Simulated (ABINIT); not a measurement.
## CsBr in ABINIT: the effect of functional

Crystal: CsBr.

```
Cs Br
1.0
     4.32562    0.00000    0.00000
     0.00000    4.32562    0.00000
     0.00000    0.00000    4.32562
Cs Br
1 1
Direct
  0.00000 0.00000 0.00000
  0.50000 0.50000 0.50000
```

The cell comes from a database or a generator and needn't be the stable form of this composition.

Alike in all runs:

- Program: ABINIT 10.8.3 (patched build)
- Task: single point
- Potentials or basis: SPMS NC PBE v1.0
- Cutoff: 381 eV
- k mesh: 4 × 4 × 4
- Occupations: fixed
- Spin: no spin polarisation

| functional | gap on the mesh (eV) |
| --- | --- |
| PBEsol | 4.24 |
| PBE | 4.42 |
| HSE06 | ? |

Problem. What does the run with functional HSE06 give?

Solution. gap on the mesh 5.47 eV.

Caveats: spin-orbit coupling is left out, which moves the levels of the heavy elements; Libxc's HSE differs a little from that of other programs (some runs).

Time and hardware: 3 timed runs behind this (inputs of 2 atoms) took 4 s to 12 min of wall time each, on 8 MPI ranks of Intel Xeon at 2.5 GHz (Skylake/Cascade Lake). The hosts were shared, so the times are rough.
